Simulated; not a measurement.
# Calculated with an electronic-structure code: CaBi$_{2}$, relaxation

The input file (plane waves):

```yaml
crystal:
  lattice:
    - [4.687509, 0.0, 0.0]
    - [2.343754, -8.517255, 0.0]
    - [0.0, 0.0, -4.603379]
  atoms:
    - { symbol: Ca, position: [0.0974, 0.8052, 0.75] }
    - { symbol: Ca, position: [0.9026, 0.1948, 0.25] }
    - { symbol: Bi, position: [0.4342, 0.1316, 0.75] }
    - { symbol: Bi, position: [0.5658, 0.8684, 0.25] }
    - { symbol: Bi, position: [0.7449, 0.5102, 0.75] }
    - { symbol: Bi, position: [0.2551, 0.4898, 0.25] }
  symmetry: { tolerance: 0.0003 }
kpoints:
  mp_grid: { grid: [6, 6, 5], shift: [0, 0, 0] }
magnetization:
  spin_polarized: false
scf:
  occupations: { method: fermi_dirac }
  lower_state_search: "off"
hamiltonian:
  pseudopotentials: { kind: paw }
  xc: pbe
basis:
  ecutwfc: 420
  fft_grid_basis: typed
relax:
  max_steps: 60
  cell: { p_target: 0.0 }
output:
  forces: true
  stress: true
  eigenvalues: true
  bader: true
  populations: true
  elf: true
  write_potential: true
  volumetric_format: npy
  dos:
    e_range: [-12, 8]
    de: 0.05
    projected: { site_lists: { Bi: [Bi], Ca: [Ca] } }
  write_density: true
checkpoint:
  read: saved_state
```

Launch command:

```bash
dft run input.yaml --threads 2 --pin off --max-ram 3584MiB --backend cpu --events-out ev --progress --plain --runs-dir out
```

Origin of the cell: a database entry, scaled a little.

The smearing width isn't typed, so it takes its default of 0.1 eV.

The saved state is a converged single point of the same cell.

Steps («new basis» is an SCF on plane waves selected anew at the same cell):

| step | ΔF (meV/atom) | max force component (eV/Å) | P (GPa) | volume (Å³) | SCF iterations | step was |
| --- | --- | --- | --- | --- | --- | --- |
| 1 | 0.0 | 0.098 | 1.14 | 183.79 | 7 | accepted |
| 2 | -3.9 | 0.017 | -0.22 | 189.86 | 6 | accepted |
| 3 | -4.2 | 0.013 | 0.00 | 189.05 | 5 | accepted |
| 4 | -4.3 | 0.003 | 0.03 | 189.00 | 6 | accepted |
| 5 | -4.4 | 0.003 | 0.03 | 189.00 | 6 | new basis |

Step 1, with forces in eV/Å:

```xyz
6
Lattice="4.688 0.000 0.000 2.344 -8.517 0.000 0.000 0.000 -4.603" Properties=species:S:1:pos:R:3:forces:R:3 pbc="T T T" step=1
Ca    2.344   -6.858   -3.453    0.000    0.022    0.000
Ca    4.688   -1.659   -1.151    0.000   -0.022    0.000
Bi    2.344   -1.121   -3.453    0.000    0.014    0.000
Bi    4.688   -7.396   -1.151    0.000   -0.014    0.000
Bi    4.688   -4.346   -3.453    0.000   -0.098    0.000
Bi    2.344   -4.172   -1.151    0.000    0.098    0.000
```

Step 2, with forces in eV/Å:

```xyz
6
Lattice="4.782 0.000 0.000 2.391 -8.554 0.000 0.000 0.000 -4.641" Properties=species:S:1:pos:R:3:forces:R:3 pbc="T T T" step=2
Ca    2.391   -6.883   -3.481    0.000    0.016    0.000
Ca    4.782   -1.672   -1.160    0.000   -0.016    0.000
Bi    2.391   -1.119   -3.481    0.000    0.017    0.000
Bi    4.782   -7.436   -1.160    0.000   -0.017    0.000
Bi    4.782   -4.398   -3.481    0.000   -0.016    0.000
Bi    2.391   -4.157   -1.160    0.000    0.016    0.000
```

Step 5, with forces in eV/Å:

```xyz
6
Lattice="4.777 0.000 0.000 2.388 -8.582 0.000 0.000 0.000 -4.610" Properties=species:S:1:pos:R:3:forces:R:3 pbc="T T T" step=5
Ca    2.388   -6.896   -3.458    0.000    0.000    0.000
Ca    4.777   -1.686   -1.153    0.000    0.000    0.000
Bi    2.388   -1.119   -3.458    0.000    0.003    0.000
Bi    4.777   -7.463   -1.153    0.000   -0.003    0.000
Bi    4.777   -4.421   -3.458    0.000    0.001    0.000
Bi    2.388   -4.161   -1.153    0.000   -0.001    0.000
```

```
Free energy lowered by  : 4.4 meV/atom
Volume change           : 2.83 %
Final pressure          : 0.03 GPa
Relaxation steps listed : 5
```

Caveats: no spin-orbit coupling, though heavy elements are present; the relaxation held the start's symmetry, so the end may be a saddle point.

The run took 95 s of wall time on 2 CPU thread(s) of a shared host, from a saved density.
